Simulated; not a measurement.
The system is BAsO4.

```xyz
6
Lattice="-2.2290 2.2290 3.3980 2.2290 -2.2290 3.3980 2.2290 2.2290 -3.3980" Properties=species:S:1:pos:R:3 pbc="T T T"
As    0.0000    0.0000    0.0000
O     3.2989    0.7133   -0.9514
O     1.5157    1.0699    4.3494
O    -1.0699    1.5157    2.4466
O     0.7133    1.1591    0.9514
B     0.0000    2.2290    1.6990
```

Base run:

| Item | Value |
| --- | --- |
| Program | unnamed code |
| Functional | PBE |
| Potentials or basis | built-in PAW |
| Cutoff | 420 eV (not typed: the program's choice for these potentials) |
| k mesh | 8 × 8 × 8 |
| Occupations | gaussian, width 0.1 eV |
| Spin | no spin polarisation |

Its results: band gap on the k mesh 5.22 eV, indirect (least direct gap 5.65 eV); pressure 10.0 GPa; largest force 1.911 eV/Å.

The run is repeated on the same cell with these changes: functional from PBE to LDA; occupations from gaussian, width 0.1 eV to gaussian, width 0.05 eV. What comes out?

Band gap on the k mesh 5.04 eV, indirect (least direct gap 5.49 eV); pressure 0.6 GPa; largest force 1.640 eV/Å.

Caveats: forces of over 1 eV/Å show positions far from the minimum, so gaps and moduli don't describe the material at rest; the PAW data sets come from PBE, with cores solved anew for the run's functional, which leaves a small shift of forces and pressure (some runs).

A k mesh can miss the band edges.

Wall-clock times with 6 atoms in the input: PBE single point, 10 s; LDA single point, 10 s. They ran on 2 threads of Intel Xeon Platinum 8175M (Skylake/Cascade Lake). Launch command: `dft run input.yaml --threads 2 --pin off --max-ram 5632MiB --backend cpu --events-out ev --progress --plain --runs-dir out`. Each time covers all that its run computed. The hosts were shared, and the program was a development build.
